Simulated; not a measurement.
TiRu: do energies and stresses tell the same story?

Computed with DFT PBE, scalar-relativistic, plane waves, PAW.

Cutoff 420 eV; k points 14×14×14 on the computed 2-atom cell (Γ-centred); Gaussian smearing, width 0.10 eV; no spin polarisation.

Relaxed cell: Pm-3m, a = 3.081 Å, b = 3.081 Å, c = 3.081 Å, α = 90.00°, β = 90.00°, γ = 90.00°, 2 atoms in the primitive cell. Whether it is the stable form of this composition wasn't checked.

Energies at zero smearing and pressures from the stress tensor, at volumes with shape and atoms relaxed:
| V (Å³/atom) | E − E(first) (meV/atom) | P (GPa) |
| --- | --- | --- |
| 12.873 | 0.00 | 36.07 |
| 13.312 | -83.21 | 24.86 |
| 13.750 | -137.93 | 15.23 |
| 14.189 | -168.11 | 7.00 |
| 14.628 | -177.37 | -0.01 |
| 15.067 | -168.92 | -5.96 |
| 15.506 | -145.44 | -11.01 |
| 16.091 | -94.61 | -16.60 |

Task: Check P = −dE/dV between neighbouring volumes, and get the bulk modulus from the pressures alone.

Result: With 1 eV/Å³ = 160.2 GPa:
```
middle V (Å³/atom)  −ΔE/ΔV (GPa) mean P (GPa)
            13.092        30.379        30.463
            13.531        19.980        20.044
            13.970        11.017        11.115
            14.409         3.383         3.496
            14.847        -3.087        -2.982
            15.286        -8.574        -8.486
            15.798       -13.918       -13.805
```

The two differ by 0.11 GPa at most. The mean of two end pressures misses the average over a step by about ΔV² P″/12, up to 0.14 GPa here; with that taken off 0.06 GPa remains. The stress is the derivative of the free energy, not of the energy at zero smearing, and with free energies 0.00 GPa remains. Around V = 14.628 Å³/atom, the two neighbours give B = −V ΔP/ΔV = 14.628 × 12.96 / 0.878 = 215.9 GPa, against B0 = 214.9 GPa from the Birch–Murnaghan fit of the energies.

Wall times with 2 atoms in the input, where recorded: PBE single point (8 runs), 2.3 to 17 s each on one thread (processor not recorded); PBE cell relaxation, 22 s on one thread of Intel Xeon Platinum 8259CL (Skylake/Cascade Lake). Launch command of the longest: `dft run input.yaml --threads 1 --pin off --max-ram 2560MiB --backend cpu --events-out ev --progress --plain --runs-dir out`. Each time covers all that its run computed. Some hosts were shared with other jobs. The program was a development build.
